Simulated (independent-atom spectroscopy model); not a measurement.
Simulated microprobe data: single-scattering Monte Carlo (8000 tracks, Dirac elastic cross sections, Joy-Luo stopping), k-ratios against notional pure-element standards, absorption on the way out, no fluorescence or Coster-Kronig feeding. H to Be give no line.

Question: At 25 keV and take-off angle 40° a compound of density 5.783 g/cm³ gives the k-ratios Sc Kα 0.273, Te Lα 0.736. It holds only these elements. What is its simplest formula?

Answer: The composition follows by iterating the matrix correction: ScTe, with mass fractions Sc 26.1 %, Te 73.9 %. The matrix corrections, mass fraction over k-ratio, are Sc 0.95, Te 1.00; the escaping fractions of the generated X-rays are Sc 0.86, Te 0.83.

Run: 1.3 s of CPU time on 1 thread of Intel(R) Xeon(R) Processor @ 2.60GHz (shared host), peak memory 0.87 GiB. The time includes the standards where they had not yet been cached.
